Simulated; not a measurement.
**HfO2: As on a Hf site**

Computed with a plane-wave PAW code (scalar-relativistic, PAW set soft_2): PBEsol, collinear spin where a state has unpaired electrons to hold, 420 eV cutoff, k-mesh 2×2×2 shifted by half a step.

The relaxed host crystal (Kohn–Sham gap 3.97 eV over the whole zone):

```xyz
12
Lattice="5.0957 0.0000 -0.0019 0.0000 5.1771 0.0000 -0.8784 0.0000 5.1969" Properties=species:S:1:pos:R:3 pbc="T T T"
Hf    0.7902    2.3662    3.6798
Hf    2.9879    4.9547    4.1136
Hf    3.4271    2.8109    1.5152
Hf    1.2294    0.2224    1.0814
O     1.4176    3.8404    5.0921
O     2.3605    1.2519    2.7014
O     2.7996    1.3366    0.1029
O     1.8568    3.9252    2.4936
O     0.0636    1.7464    1.7714
O     4.5929    4.3350    0.8252
O     4.1537    3.4306    3.4236
O    -0.3756    0.8421    4.3698
```

Supercell of 24 atoms, rows of the matrix [[1,0,1],[-1,1,0],[-1,-1,0]] times the cell vectors; As on a Hf site at (0.277, 0.457, 0.708) in fractions of the cell above. Atoms are relaxed at the host's cell; charged cells sit in a uniform background. The cell loses 1 of its 8 Hf, so this is a heavily doped crystal.

Nearest atoms to the As atom: in the perfect crystal O 2.04 Å, O 2.05 Å, O 2.13 Å, O 2.14 Å, O 2.16 Å, O 2.23 Å, O 2.23 Å; charge +1: O 1.79 Å, O 1.82 Å, O 1.86 Å, O 1.89 Å, O 1.92 Å, O 2.16 Å, O 2.88 Å; charge 0: O 1.81 Å, O 1.82 Å, O 1.83 Å, O 2.27 Å, O 2.39 Å, O 2.43 Å, O 2.68 Å.

```csv
charge,moment of the cell (μB),moment on As (μB),gap of the cell on the mesh (eV),carriers
+1,0.00,0.00,2.86,none in the bands
0,1.00,0.13,0.39,none in the bands
```

On this mesh the host's own supercell has a gap of 4.31 eV.

Formation energy of the neutral defect: 8.26 eV, taking atoms from and to the elements' standard states (no corrections for gases), so it belongs to those chemical potentials alone.

Relaxed cell at charge 0:

```
HfO2 As_Hf charge 0
1.0
     4.2173    0.0000    5.1950
    -5.0957    5.1771    0.0019
    -5.0957   -5.1771    0.0019
As Hf O
1 7 16
Direct
  0.6729 0.9527 0.5047
  0.7119 0.4453 0.9879
  0.7880 0.0123 0.0600
  0.8008 0.5244 0.5568
  0.2962 0.5587 0.0156
  0.2778 0.0569 0.5118
  0.2079 0.4786 0.4439
  0.2112 0.9876 0.9405
  0.9847 0.1403 0.3927
  0.9802 0.6357 0.8950
  0.5195 0.6050 0.3652
  0.5264 0.1105 0.8624
  0.0225 0.3621 0.1051
  0.0435 0.8529 0.6144
  0.4764 0.8962 0.1275
  0.4831 0.3920 0.6358
  0.3515 0.8093 0.4722
  0.3476 0.3049 0.9731
  0.1571 0.5233 0.6951
  0.1480 0.0225 0.1898
  0.6556 0.6958 0.0246
  0.6524 0.1909 0.5322
  0.8343 0.9674 0.7880
  0.8506 0.4746 0.3058
```

Caveats: semilocal functionals make gaps too small, which shifts levels too; small supercell, so energies and levels can be off by tenths of an eV; only one start was made, so other minima are possible.

Cost: 6 of the runs behind this took 3.5 s to 5.4 min of wall time each (median 62 s), on 8 threads of Arm Neoverse N1. Among them: PBEsol single point (24 atoms), 3.5 s; PBEsol cell relaxation (12 atoms), 55 s; PBEsol relaxation (2 runs, 24 atoms), 69 s to 2.7 min each; PBEsol phonon run, 5.4 min. Launch command: `dft run input.yaml --threads 8 --pin off --max-ram 16384MiB --backend cpu --events-out ev --progress --plain --runs-dir out`. The times give a sense of scale, and aren't a controlled comparison. The machines were shared with other jobs. The program was a development build.
